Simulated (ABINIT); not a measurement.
CrB2, 3 atoms in the cell. The structure is hexagonal, space group P6/mmm (No. 191). The conventional cell has a = 2.970 Å, b = 2.970 Å, c = 3.070 Å, α = 90.00°, β = 90.00°, γ = 120.00°. Around Cr (site symmetry 6/mmm) lie 12 B at 2.30 Å. B (site symmetry -6m2) has 3 B at 1.71 Å as nearest neighbours. 

| Item | Value |
| --- | --- |
| Program | ABINIT 10.8.3 (patched build) |
| Task | Hund's J by linear response |
| Functional | LDA |
| Potentials or basis | JTH PAW LDA v2.0 |
| Cutoff | 463 eV |
| k mesh | 5 × 5 × 4 |
| Occupations | fermi-dirac, width 0.05 eV |
| Spin | collinear spin, ferromagnetic start |
| Starting moments | [3.0, 0.0, 0.0] μB |
| Hubbard terms | Cr d U = 4 eV |
| Double counting (usepawu) | 1 |
| Occupation projector (dmatpuopt) | 1 |
| Perturbed atom | 1 |
| Perturbed element | Cr |
| Parameter computed | J |
| Potential shifts (eV) | [-0.15, -0.05, 0.05, 0.15] |
| Fine-grid cutoff | 925.187 eV |

Potentials or basis: JTH PAW LDA v2.0.

Launch:

```bash
$ abinit gs.abi > log 2>&1
$ ln -s gso_WFK runi_DS1_WFK
$ ln -s gso_WFK runi_DS2_WFK
$ ln -s gso_WFK runi_DS3_WFK
$ ln -s gso_WFK runi_DS4_WFK
$ abinit run.abi > log 2>&1
$ lruj runo_DS1_LRUJ.nc runo_DS2_LRUJ.nc runo_DS3_LRUJ.nc runo_DS4_LRUJ.nc > lruj.log 2>&1
```

Hardware: 1 thread of Intel(R) Xeon(R) Platinum 8488C (Sapphire Rapids) (shared host).

Q: Estimate the wall time of this run.

A: Run time: 2.3 min on 1 thread of Intel(R) Xeon(R) Platinum 8488C (Sapphire Rapids), with other jobs on the host, peak memory 0.09 GiB. Counts: scf iterations 67, mpi ranks 1, k points 51, bands 15, plane waves 538.
